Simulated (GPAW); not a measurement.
## SnAs: equation of state with PBE+D3(BJ)

SnAs:

```
CELL_PARAMETERS angstrom
0.00000 2.84050 2.84050
2.84050 0.00000 2.84050
2.84050 2.84050 0.00000
ATOMIC_POSITIONS crystal
Sn 0.00000 0.00000 0.00000
As 0.50000 0.50000 0.50000
```

```json
{
  "Program": "GPAW 26.7.0",
  "Task": "equation of state",
  "Functional": "PBE",
  "Dispersion": "D3(BJ)",
  "Potentials or basis": "GPAW PAW data sets (gpaw-data 1.2.1)",
  "Cutoff": "600 eV",
  "Basis": "pw",
  "k mesh": "7 × 7 × 7",
  "Occupations": "fermi-dirac, width 0.05 eV",
  "Spin": "no spin polarisation"
}
```

| Quantity | Value |
| --- | --- |
| Equilibrium volume | 23.42 Å³/atom |
| Bulk modulus | 68 GPa |
| Pressure derivative of the bulk modulus | 5.1 (rough: it moves with the points fitted) |

Energy against volume, from the lowest point:
| volume (Å³/atom) | energy (meV/atom) |
| --- | --- |
| 21.543 | 37.77 |
| 22.002 | 20.66 |
| 22.460 | 9.08 |
| 22.918 | 2.41 |
| 23.377 | 0.00 |
| 23.835 | 1.45 |
| 24.294 | 6.38 |

Wall time 60 s on 1 thread of Arm Neoverse V2, on a shared host, peak memory 0.23 GiB.

Zero-point motion and thermal expansion aren't in these numbers.
